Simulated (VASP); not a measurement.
The system is GaHO2.

```
CELL_PARAMETERS angstrom
2.96465 0.00000 0.00000
0.00000 4.33356 0.00000
0.00000 0.00000 4.90007
ATOMIC_POSITIONS crystal
Ga 0.00000 0.77525 0.00125
Ga 0.50000 0.22475 0.50125
O 0.50000 0.00880 0.85026
O 0.00000 0.99120 0.35026
O 0.50000 0.49504 0.14305
O 0.00000 0.50496 0.64305
H 0.00000 0.69493 0.51875
H 0.50000 0.30507 0.01875
```

The cell comes from a database or a generator and needn't be the stable form of this composition.

| Quantity | Value |
| --- | --- |
| Program | VASP 6.6.1 |
| Task | single point |
| Functional | PBE |
| Potentials or basis | VASP PAW PBE potentials, release 64 (Ga_d, O, H) |
| Cutoff | 520 eV |
| k mesh | 9 × 6 × 6 |
| Occupations | fermi-dirac, width 0.05 eV |
| Spin | no spin polarisation |

On this cell: pressure 8.6 GPa; largest force 0.315 eV/Å; band gap on the k mesh 3.41 eV, direct.

The same run follows on a disturbed copy (atoms moved at random, drawn with an rms of 0.05 Å):

```
Ga O H
1.0
     2.96465    0.00000    0.00000
     0.00000    4.33356    0.00000
     0.00000    0.00000    4.90007
Ga O H
2 4 2
Direct
  0.99554 0.78101 0.99985
  0.49285 0.21759 0.50054
  0.49481 0.99270 0.84539
  0.00348 0.98745 0.34984
  0.50970 0.49160 0.14218
  0.02120 0.50357 0.62424
  0.00631 0.69654 0.52452
  0.49439 0.30496 0.01786
```

Q: What changes?

A: The energy moves by +25.1 meV/atom; pressure 12.0 GPa; largest force 2.962 eV/Å; band gap on the k mesh 3.51 eV, indirect (least direct gap 3.52 eV).

Forces on the atoms (eV/Å):
```
Ga   0.112 -0.861  0.379
Ga   0.618  0.407 -0.341
O    0.119  0.810 -0.204
O   -0.350  0.099 -0.176
O   -0.183  0.071 -0.250
O   -0.489 -1.941  2.183
H    0.044  1.438 -1.484
H    0.129 -0.024 -0.107
```

Stress tensor (GPa, compression positive):
```
 9.90  0.01  0.50
 0.01 13.88 -2.82
 0.50 -2.82 12.25
```

Caveats: an odd mesh through Γ misses points on the zone boundary, where band edges often lie (some runs).

Of two timed runs behind this (PBE single point; inputs of 8 atoms), the shorter needed 71 s of wall time and the longer 2.3 min, on one MPI rank of Intel Xeon 6975P-C (Granite Rapids). Launch command: `mpirun -np 1 vasp_std > vasp.out`. The hosts were shared with other jobs.
